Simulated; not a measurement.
The system is RbH.

```
Rb H
1.0
     0.00000    3.01850    3.01850
     3.01850    0.00000    3.01850
     3.01850    3.01850    0.00000
Rb H
1 1
Direct
  0.00000 0.00000 0.00000
  0.50000 0.50000 0.50000
```

Base run:

```yaml
Program: an electronic-structure code
Functional: r2SCAN
Potentials_or_basis: built-in PAW
Cutoff: "500 eV (not typed: the program's choice for these potentials)"
k_mesh: 8 × 8 × 8
Occupations: fermi-dirac, width 0.05 eV
Spin: no spin polarisation
```

Its results: band gap on the k mesh 3.33 eV, direct.

Task: The run is repeated on the same cell with these changes: functional from r2SCAN to PBE; cutoff from 500 eV (not typed: the program's choice for these potentials) to 420 eV (not typed: the program's choice for these potentials); occupations from fermi-dirac, width 0.05 eV to fixed. What comes out?

Result: Band gap on the k mesh 2.92 eV, direct.

Time and hardware: of two timed runs behind this (inputs of 2 atoms), the shorter needed 4.9 s of wall time and the longer 9.8 s, on 2 threads of Arm Neoverse V2. Among them: r2SCAN band structure, 4.9 s. The hosts were shared, so the times are rough. The program was a development build.
